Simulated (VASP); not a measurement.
This VASP 6.6.1 run on K needs a look.

Contents of INCAR:

```
SYSTEM = K
  ALGO = Fast
  EDIFF = 1E-7
  ENCUT = 520
  GGA = RP
  ISIF = 2
  ISMEAR = 0
  LASPH = .TRUE.
  LCHARG = .TRUE.
  LREAL = .FALSE.
  LVHAR = .TRUE.
  LWAVE = .FALSE.
  NELM = 94
  PREC = Accurate
  SIGMA = 0.05
```

KPOINTS

```
k-points
0
G
  1 1 1
  0 0 0
```

Contents of POSCAR:

```
K
1.0
    4.3207320000     -0.0099320000     -0.0155360000
   -0.0099320000      4.3066350000      0.0009850000
   -0.0155360000      0.0009850000      4.3040490000
K
1
Direct
    0.0000000000      0.0000000000      0.0000000000
```

Potentials or basis: VASP PAW PBE potentials, release 64 (K_sv).

Launch:

```console
$ cat potpaw_PBE.64/K_sv/POTCAR > POTCAR
$ mpirun -np 1 vasp_std > vasp.out
```

OUTCAR:

```text
SYSTEM = K
   EDIFF = 1E-7
   ENCUT = 520
   GGA = RP
   ISIF = 2
   ISMEAR = 0
   LASPH = .TRUE.
   LREAL = .FALSE.
   NELM = 94
   PREC = Accurate

 ion  position               nearest neighbor table
   1  0.000  0.000  0.000-

  LATTYP: Found a triclinic cell.
 ALAT       =     4.3207713464
 B/A-ratio  =     0.9961362931
 C/A-ratio  =     0.9967309584
 COS(alpha) =     0.0004658914
[... 168 lines left out ...]
------------------------ aborting loop because EDIFF is reached ----------------------------------------

  FORCE on cell =-STRESS in cart. coord.  units (eV):
  Direction    XX          YY          ZZ          XY          YZ          ZX
  --------------------------------------------------------------------------------------
  -------------------------------------------------------------------------------------
  Total       -0.2228002     -0.1923959     -0.1866248     -0.0047040      0.0006325     -0.0074900
  in kB       -4.4571935     -3.8489445     -3.7334919     -0.0941059      0.0126527     -0.1498398
  external PRESSURE =      -4.0132100 kB  Pullay stress =       0.0000000 kB

 VOLUME and BASIS-vectors are now :
 -----------------------------------------------------------------------------
  energy-cutoff  :      520.00
  volume of cell :       80.09
      direct lattice vectors                 reciprocal lattice vectors
     4.320732000 -0.009932000 -0.015536000     0.231446495  0.000533573  0.000835313
    -0.009932000  4.306635000  0.000985000     0.000533573  0.232201092 -0.000051214
    -0.015536000  0.000985000  4.304049000     0.000835313 -0.000051214  0.232342389

 POSITION                                       TOTAL-FORCE (eV/Angst)
 -----------------------------------------------------------------------------------
      0.00000      0.00000      0.00000        -0.000000      0.000000      0.000000
 -----------------------------------------------------------------------------------
    total drift:                                0.000000      0.000000      0.000000

  FREE ENERGIE OF THE ION-ELECTRON SYSTEM (eV)
  ---------------------------------------------------
  free  energy   TOTEN  =        -1.9414558810 eV

  energy  without entropy=       -1.9132464019  energy(sigma->0) =       -1.92735114
```

On the terminal:

```text
POSCAR found type information on POSCAR K
 POSCAR found :  1 types and       1 ions
 scaLAPACK will be used
 -----------------------------------------------------------------------------
|                                                                             |
|                                                                             |
|     You enforced a specific xc type in the INCAR file but a different       |
|     I HOPE YOU KNOW WHAT YOU ARE DOING!                                     |
|                                                                             |
 -----------------------------------------------------------------------------

 LDA part: xc-table for (Slater+PW92), standard interpolation
 POSCAR, INCAR and KPOINTS ok, starting setup
 FFT: planning ... GRIDC
 FFT: planning ... GRID_SOFT
 FFT: planning ... GRID
 WAVECAR not read
 entering main loop
```

How did it end, and where is the flaw?

The run converged. The input holds a flaw that was put in on purpose: one k point for a small cell (k = 1 × 1 × 1). The program doesn't stop on it, so the numbers can't be trusted though the run ends normally.

Time and hardware: the VASP run behind this took 3.9 s of wall time on one MPI rank of Intel Xeon Platinum 8375C (Ice Lake). The host was shared with other jobs, which can slow a run.
